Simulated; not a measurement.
The cell below derives from a database structure.

Input and command of a plane-wave DFT calculation:

```yaml
crystal:
  lattice:
    - [1.9698513378, -7.7959426311, 0.0]
    - [1.9698513378, 7.7959426311, 0.0]
    - [0.0, 0.0, 5.6946732246]
  atoms:
    - { symbol: Ta, position: [0.916635417, 0.083364583, 0.25] }
    - { symbol: Ta, position: [0.083364583, 0.916635417, 0.75] }
    - { symbol: Bi, position: [0.6969113816, 0.3030886184, 0.25] }
    - { symbol: Bi, position: [0.3030886184, 0.6969113816, 0.75] }
    - { symbol: O, position: [0.0, 0.0, 0.0] }
    - { symbol: O, position: [0.0, 0.0, 0.5] }
    - { symbol: O, position: [0.4056991583, 0.5943008417, 0.25] }
    - { symbol: O, position: [0.5943008417, 0.4056991583, 0.75] }
    - { symbol: O, position: [0.8136730902, 0.1863269098, 0.487328076] }
    - { symbol: O, position: [0.1863269098, 0.8136730902, 0.987328076] }
    - { symbol: O, position: [0.1863269098, 0.8136730902, 0.512671924] }
    - { symbol: O, position: [0.8136730902, 0.1863269098, 0.012671924] }
basis:
  ecutwfc: 420
kpoints:
  mp_grid: { grid: [8, 8, 6] }
hamiltonian:
  xc: pbe
scf:
  occupations: { method: gaussian, width: 0.02 }
output:
  forces: true
  stress: true
  eigenvalues: true
  write_density: true
  write_potential: true
  elf: true
  volumetric_format: npy
relax:
  adjacent_minimum: "off"
  f_tol: 0.01
  max_steps: 80
  cell: { stress_tol: 0.05 }
```

```bash
dft run input.yaml --threads 1 --pin off --max-ram 2560MiB --backend cpu --events-out ev --progress --plain --runs-dir out
```

Processor: Intel(R) Xeon(R) Platinum 8375C CPU @ 2.90GHz (Ice Lake), 1 thread, on a host shared with other jobs.

Task: How long does it run, and how much memory does it take?

Result: About 2.9 min, peak memory 0.91 GiB. It solves 64 bands at 84 k points (after reduction by symmetry) with about 3443 plane waves (on the last cell), in 25 SCF iterations over 4 ionic steps.
